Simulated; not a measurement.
## Energy ranking of NbTe4 structures

All numbers below come from an electronic-structure code, DFT PBE, scalar-relativistic, plane waves, PAW. All cells share a 420 eV cutoff and Γ-centred k meshes spaced at most about 0.3 Å⁻¹ (about 0.25 or finer for metals, 2π included). Spin is collinear in cells that carry moments; the others ran without spin or lost their moments.

The zero of energy is the elements' standard structures at the same level; no fitted shifts are applied.

All energies are static (0 K, no zero-point motion). Only the structures computed here compete, so a lower one can exist. These runs have no spin–orbit coupling, which can matter for Te. The reference form of Te is held partly by dispersion forces, which this level lacks. The magnetic state reached may not be the lowest.

Invented guesses and database cells were relaxed alike, and ends that match in structure, energy and magnetic state were merged. ΔE counts from the first row. Coordination counts Te atoms around Nb (those within 1.25 times the shortest such distance or 1.15 times the sum of covalent radii, 1.27 where that leaves under three; a plus sign parts nearer from farther groups; the shortest distance is added where it exceeds 1.18 times the sum of covalent radii). The ends were matched against large subsets of the Crystallography Open Database and the Materials Project, so a missing match doesn't prove that a structure is unreported.

| # | reached from | type and space group | atoms | Å³/atom | coordination | ΔE (meV/atom) | gap on mesh (eV) | moments | in databases |
| --- | --- | --- | --- | --- | --- | --- | --- | --- | --- |
| 1 | a cell as deposited in COD | P4/mcc (No. 124) | 10 | 30.4 | Nb 8 | 0 | 0.00 | none | COD |
| 2 | random cell | P6/mmm (No. 191) | 5 | 35.6 | Nb 2+6 | 594 | 0.00 | parallel, 0.4 μB | no match |
| 3 | random cell | F-43m (No. 216) | 5 | 35.5 | Nb 12 from 3.7 Å | 1290 | 0.00 | parallel, 3.0 μB | no match |
| 4 | random cell | Pm-3m (No. 221) | 5 | 36.5 | Nb 12+8 from 4.0 Å | 1456 | 0.00 | parallel, 3.1 μB, with smaller opposite ones on Te | no match |

The lowest: Space group P4/mcc (No. 124), tetragonal, a = 6.623 Å, c = 6.930 Å. Nb has 8 Te at 2.90 Å and 2 Nb at 3.47 Å; Te has 2 Nb at 2.90 Å, 1 Te at 3.00 Å and 2 Te at 3.29 Å. Its energy over the elements is −0.32 eV/atom. It is a structure that the Crystallography Open Database (COD) lists.

```cif
data_structure
_symmetry_space_group_name_H-M 'P4/mcc'
_symmetry_Int_Tables_number 124
_cell_length_a 6.6232
_cell_length_b 6.6232
_cell_length_c 6.9303
_cell_angle_alpha 90.000
_cell_angle_beta 90.000
_cell_angle_gamma 90.000
_cell_volume 304.01
loop_
_atom_site_label
_atom_site_type_symbol
_atom_site_symmetry_multiplicity
_atom_site_Wyckoff_symbol
_atom_site_fract_x
_atom_site_fract_y
_atom_site_fract_z
_atom_site_occupancy
Nb1 Nb 2 a 0.00000 0.00000 0.25000 1
Te1 Te 8 m 0.14046 0.32251 0.00000 1
```

The second: Space group P6/mmm (No. 191), hexagonal, a = 6.205 Å, c = 5.341 Å. Nb is surrounded by 2 Te at 2.67 Å and 6 Te at 3.10 Å; Te on a site of symmetry mmm has 4 Te at 3.10 Å and 2 Nb at 3.10 Å; Te on a site of symmetry 6/mmm is surrounded by 2 Nb at 2.67 Å. Counting Te atoms around Nb, the first has Nb 8 and the second has Nb 2+6. The first holds Te–Te pairs (shortest 3.00 Å); in the second the shortest Te–Te distance is 3.10 Å, near bonding range too. Cells relaxed within their symmetry can be saddle points. Some candidate types were left out of the draw beforehand, so a known form may be missing.
